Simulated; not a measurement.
The system is CaCl2 (Hydrophilite).

```xyz
6
Lattice="6.2400 0.0000 0.0000 0.0000 6.4300 0.0000 0.0000 0.0000 4.2000" Properties=species:S:1:pos:R:3 pbc="T T T"
Ca    3.1200    3.2150    2.1000
Ca    0.0000    0.0000    0.0000
Cl    1.4040    5.3047    2.1000
Cl    4.8360    1.1252    2.1000
Cl    4.5240    4.3403    0.0000
Cl    1.7160    2.0897    0.0000
```

Base run:

| Item | Value |
| --- | --- |
| Program | unnamed code |
| Functional | LDA |
| Potentials or basis | all-electron LAPW, scalar-relativistic |
| Cutoff | 177 eV (chosen from the basis error) |
| Basis error allowed | 0.002 eV/atom |
| k mesh | 5 × 4 × 6 |
| Occupations | fermi-dirac, width 0.05 eV |
| Spin | no spin polarisation |

Its results: band gap on the k mesh 5.11 eV, direct; pressure -2.7 GPa; largest force 0.216 eV/Å.

Problem. The run is repeated on the same cell with these changes: functional from LDA to r2SCAN. What comes out?

Solution. Band gap on the k mesh 5.97 eV, direct; pressure 0.0 GPa; largest force 0.173 eV/Å.

r2SCAN gives the wider gap, since meta-GGAs in the generalised Kohn-Sham scheme recover part of the derivative discontinuity.

Wall time of the runs with 6 atoms in the input: LDA band structure, 7.8 s; r2SCAN band structure, 8.9 s. They ran on 4 threads of Intel Xeon 6975P-C (Granite Rapids). This isn't a like-for-like benchmark. The hosts were shared with other jobs. The program was a development build.
